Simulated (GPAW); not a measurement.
The system is W.

```
W
1.0
     0.00000    2.03000    2.03000
     2.03000    0.00000    2.03000
     2.03000    2.03000    0.00000
W
1
Direct
  0.00000 0.00000 0.00000
```

This isn't the form of W at room conditions, which is bcc.

* Program: GPAW 26.7.0
* Task: relaxation of cell and atoms
* Functional: M06-L
* Dispersion: D3
* Potentials or basis: GPAW PAW data sets (gpaw-data 1.2.1)
* Cutoff: 600 eV
* Basis: pw
* k mesh: 9 × 9 × 9
* Occupations: fermi-dirac, width 0.05 eV
* Spin: no spin polarisation

At the start: pressure -14.7 GPa; volume 16.73 Å³/atom.

Question: How do energy, volume and symmetry change on relaxing?

Answer: Over 4 steps the energy falls by 37.7 meV/atom and the volume is 15.94 Å³/atom (-4.8 %); space group Fm-3m (No. 225, to 0.05 Å).

The path:
| step | energy change (eV) | largest force (eV/Å) | pressure (GPa) | volume (Å³) |
| --- | --- | --- | --- | --- |
| 1 | 0.0000 | 0.0000 | -14.67 | 16.73 |
| 2 | -0.0327 | 0.0000 | 5.79 | 15.67 |
| 3 | -0.0377 | 0.0000 | -0.24 | 15.95 |
| 4 | -0.0377 | 0.0000 | 0.00 | 15.94 |

Final structure:
```
CELL_PARAMETERS angstrom
0.00000 1.99732 1.99732
1.99732 0.00000 1.99732
1.99732 1.99732 0.00000
ATOMIC_POSITIONS crystal
W 0.00000 0.00000 0.00000
```

Caveat: the real-space grid changes only in steps as the cell moves; the PAW data sets were made with another functional, which shifts forces and pressure a little; pairwise dispersion overbinds metals, which lowers pressure and volume.

Timing: the M06-L+D3 cell relaxation behind this took 2.7 min on one thread of Arm Neoverse V1. The host was shared with other jobs, which can slow a run.
